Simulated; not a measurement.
NbP2, 6 atoms in the cell. The typed cell holds 6 atoms: a = 4.741 Å, b = 4.741 Å, c = 7.578 Å, α = 117.10°, β = 117.10°, γ = 40.78°. The cell comes from a database or a generator and needn't be the stable form of this composition. The cell isn't the ideal one: atoms moved at random, drawn with an rms of 0.05 Å.

| Property | Result |
| --- | --- |
| Program | unnamed code |
| Task | single point |
| Functional | PBE |
| Potentials or basis | built-in PAW |
| Cutoff | 420 eV (not typed: the program's choice for these potentials) |
| k mesh | 9 × 9 × 4 |
| Occupations | fermi-dirac, width 0.05 eV |
| Spin | no spin polarisation |

Potentials or basis: built-in PAW.

Launch:

```bash
$ dft run input.yaml --threads 2 --pin off --max-ram 5120MiB --backend cpu --events-out ev --progress --plain --runs-dir out
```

Hardware: 2 threads of Arm Neoverse V1, on a shared host.

Problem. How long does it take, and how much memory?

Solution. Wall time 19 s on 2 threads of Arm Neoverse V1, with other jobs on the host, peak memory 0.59 GiB. Counts: scf iterations 6, plane waves 1899, k points 163, bands 29.
